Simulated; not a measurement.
**How much does the functional matter for the cell of LaSi₂Pt₂?**

The starting cell is an entry of the Crystallography Open Database (1985):

```
La Si Pt
1.0
    -2.14355    2.14355    4.91410
     2.14355   -2.14355    4.91410
     2.14355    2.14355   -4.91410
La Si Pt
1 2 2
Direct
  0.00000 0.00000 0.00000
  0.37500 0.37500 0.00000
  0.62500 0.62500 0.00000
  0.75000 0.25000 0.50000
  0.25000 0.75000 0.50000
```

Atoms and cell were relaxed at zero pressure with plane-wave PAW DFT (one set of PAW datasets, made under PBE, for all functionals; 420 eV, r2SCAN 500 eV; 8×8×8 Γ-centred mesh, fermi-dirac occupations of width 0.100 eV; no spin polarisation, no spin-orbit coupling, no dispersion correction), keeping the symmetry (I4/mmm, No. 139).

Question: How do the functionals compare with each other and with the entry?

Answer: The relaxed conventional cells:

| functional | a (Å) | c (Å) | volume (Å³/atom) | formation energy (eV/atom) |
| --- | --- | --- | --- | --- |
| LDA | 4.204 | 9.931 | 17.55 | -1.068 |
| PBEsol | 4.230 | 9.995 | 17.89 | -1.067 |
| PBE | 4.299 | 10.030 | 18.54 | -1.022 |
| r2SCAN | 4.290 | 9.968 | 18.35 | -1.086 |
| the entry | 4.287 | 9.828 | 18.06 | – |

LDA gives the smallest volume and PBE the largest, 5.6 % more, the usual order, since LDA overbinds and PBE's gradient terms loosen the lattice. Against the entry's volume: LDA -2.8 %, PBEsol -1.0 %, PBE +2.6 %, r2SCAN +1.6 %. No verdict is drawn from this: the entry is old or was flagged in a check, so the entry may be off as well as the functionals. The formation energies span 0.06 eV an atom, lowest under r2SCAN.

Caveats: each relaxation keeps the start's symmetry, so a distorted cell may lie lower; computed cells are at 0 K with fixed nuclei, while the entry holds thermal expansion, often some tenths of a per cent in volume and more in soft crystals; no spin-orbit coupling, which moves formation energies of heavy elements; formation energies are at zero smearing against the elements' usual phases under the same functional, gases as free molecules, uncorrected.

Timing: 5 timed runs behind this (inputs of 5 atoms) took 45 s to 1.8 min of wall time each (median 54 s), on 2 threads of Intel Xeon Platinum 8259CL (Skylake/Cascade Lake). Launch command: `dft run input.yaml --threads 2 --pin off --max-ram 5632MiB --backend cpu --events-out ev --progress --plain --runs-dir out`. The hosts were shared, so the times are rough. The program was a development build.
